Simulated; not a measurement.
Runs of the program on CaAs2Pd2. It takes space group I4/mmm (No. 139, tetragonal). Conventional cell: a = 4.310 Å, b = 4.310 Å, c = 10.227 Å, α = 90.00°, β = 90.00°, γ = 90.00°. Around Pd (site symmetry -4m2) lie 4 As at 2.53 Å. As (site symmetry 4mm) is surrounded by 1 As at 2.46 Å and 4 Pd at 2.53 Å. Ca (site symmetry 4/mmm) is surrounded by 8 As at 3.29 Å and 8 Pd at 3.34 Å. The cell is a database's computed one.

```csv
task,level,spin,cell,k mesh,points for each segment of the path,gap on the mesh (eV),pressure (GPa),largest force (eV/Å)
band structure,LDA,off,as given,9 × 9 × 9,14,none,(b),0.38
band structure,PBE,off,as given,9 × 9 × 9,14,none,2.1,-
band structure,BLYP,off,as given,9 × 9 × 9,14,none,8.0,0.21
relaxation of cell and atoms,PBE,off,relaxed,9 × 9 × 9,-,none,0.0,-
band structure,PBEsol,"SOC, no magnetisation",as given,7 × 7 × 7,14,none,-2.7,(a)
```

Alike in all rows: potentials or basis built-in PAW; cutoff (eV) 420; smearing fermi-dirac 0.05 eV.

**Question.** Fill in the values left out.

**Answer.** (a) 0.25; (b) -5.7.

Caveats: the PAW data sets come from PBE, with cores solved anew for the run's functional, which leaves a small shift of forces and pressure (some runs); the plane-wave basis is chosen anew once the cell has moved, so the energies of steps on either side of that aren't comparable (some runs).

A k mesh can miss the band edges, and rows without SOC leave out spin-orbit coupling on As, Pd.

A gap of «none» marks a metal or a gap under the smearing width.

Wall-clock times with 5 atoms in the input: BLYP band structure, 8 s; PBE band structure, 12 s; LDA band structure, 14 s; PBE cell relaxation, 29 s; PBEsol band structure with spin-orbit coupling, 82 s. They ran on 2 threads of AMD EPYC 9R45 (Zen 5) or Intel Xeon Platinum 8488C (Sapphire Rapids). The times give a sense of scale, and aren't a controlled comparison. The hosts were shared, and the program was a development build.
